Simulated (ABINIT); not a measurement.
Crystal: LuSb.

```
CELL_PARAMETERS angstrom
0.00000 3.03933 3.03933
3.03933 0.00000 3.03933
3.03933 3.03933 0.00000
ATOMIC_POSITIONS crystal
Lu 0.00000 0.00000 0.00000
Sb 0.50000 0.50000 0.50000
```

The cell is a database's computed one.

| Property | Result |
| --- | --- |
| Program | ABINIT 10.8.3 (patched build) |
| Task | relaxation of cell and atoms |
| Functional | LDA |
| Potentials or basis | JTH PAW LDA v2.0 |
| Cutoff | 626 eV |
| k mesh | 6 × 6 × 6 |
| Occupations | fermi-dirac, width 0.05 eV |
| Spin | no spin polarisation |

At the start: pressure -4.7 GPa; volume 28.08 Å³/atom.

Q: Where does the relaxation end?

A: Over 5 steps the energy falls by 32.1 meV/atom and the volume is 26.03 Å³/atom (-7.3 %); space group Fm-3m (No. 225, to 0.05 Å).

Step by step:
```
step  energy change (eV)  largest force (eV/Å)  pressure (GPa)  volume (Å³)
   1              0.0000                0.0000           -4.70        56.15
   2             -0.0216                0.0000           -3.91        55.35
   3             -0.0639                0.0000            0.40        51.77
   4             -0.0643                0.0000           -0.02        52.07
   5             -0.0643                0.0000            0.00        52.06
```

Final structure:
```xyz
2
Lattice="0.0000 2.9636 2.9636 2.9636 0.0000 2.9636 2.9636 2.9636 0.0000" Properties=species:S:1:pos:R:3 pbc="T T T"
Lu    0.0000    0.0000    0.0000
Sb    2.9636    2.9636    2.9636
```

Run time: a run of the LDA cell relaxation behind this (2 atoms in its input) took 1.9 min of wall time on 4 MPI ranks of Intel Xeon Platinum 8259CL (Skylake/Cascade Lake). Launch command: `mpirun --bind-to none -np 4 abinit run.abi > log 2>&1`. The host was shared with other jobs.
